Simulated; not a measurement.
Runs of the program on PdRh. The structure is trigonal, space group R-3m (No. 166). The conventional cell has a = 2.758 Å, b = 2.758 Å, c = 13.486 Å, α = 90.00°, β = 90.00°, γ = 120.00°. Pd (site symmetry -3m) has 6 Rh at 2.75 Å and 6 Pd at 2.76 Å as nearest neighbours. Around Rh (site symmetry -3m) lie 6 Pd at 2.75 Å and 6 Rh at 2.76 Å. The cell comes from a database or a generator and needn't be the stable form of this composition.

```tsv
task	level	potentials or basis	spin	k mesh	cutoff (eV)	basis error allowed	pressure (GPa)	V0 of scaled cells (Å³/atom)	B0 (GPa)
equation of state	PBEsol	all-electron LAPW, scalar-relativistic	off	11 × 11 × 11	-	0.0005 eV/atom	-	14.02	248
band structure	PBEsol	all-electron LAPW, scalar-relativistic	off	8 × 8 × 8	265	0.001 eV/atom	-11.7	-	-
equation of state	PBEsol	all-electron LAPW, scalar-relativistic	off	11 × 11 × 11	-	0.001 eV/atom	-	14.02	248
single point	PBEsol	all-electron LAPW, scalar-relativistic	off	11 × 11 × 11	265	0.001 eV/atom	-11.7	-	-
band structure	PBEsol	all-electron LAPW, non-relativistic	off	11 × 11 × 11	265	0.001 eV/atom	-2.5	-	-
band structure	PBEsol	all-electron LAPW, relativistic spinors	SOC, no magnetisation	8 × 8 × 8	265	0.001 eV/atom	(a)	-	-
band structure	PBEsol	all-electron LAPW, inner shells corrected to Dirac's equation	off	11 × 11 × 11	265	0.001 eV/atom	-11.7	-	-
band structure	LDA	all-electron LAPW, scalar-relativistic	off	11 × 11 × 11	265	0.001 eV/atom	-17.3	-	-
band structure	PBEsol	all-electron PAW datasets made for the crystal	off	11 × 11 × 11	260	-	-11.7	-	-
```

Alike in all rows: cell as given; smearing fermi-dirac 0.05 eV.

Q: Estimate the missing entries.

A: (a) -11.5.

Caveats: the cell was scaled at fixed shape and fractional positions, which overstates the stiffness of a crystal with free parameters, most of all of layers and chains (some runs); the k mesh is thin for a metal, which can move the energy by tens of meV per atom (some runs); relativity is left out, which matters for the heavier elements (some runs).

Not every run made on this cell is shown here.

Wall time of the runs with 2 atoms in the input: PBEsol single point, 48 s; LDA band structure, 70 s; PBEsol band structure (4 runs), 77 s to 2.6 min each; PBEsol equation of state (2 runs), 5.7 to 11 min each; PBEsol band structure with spin-orbit coupling, 9.4 min. They ran on one thread of various AMD EPYC, Arm Neoverse and Intel Xeon processors. The times give a sense of scale, and aren't a controlled comparison. The hosts were shared, and the program was a development build.
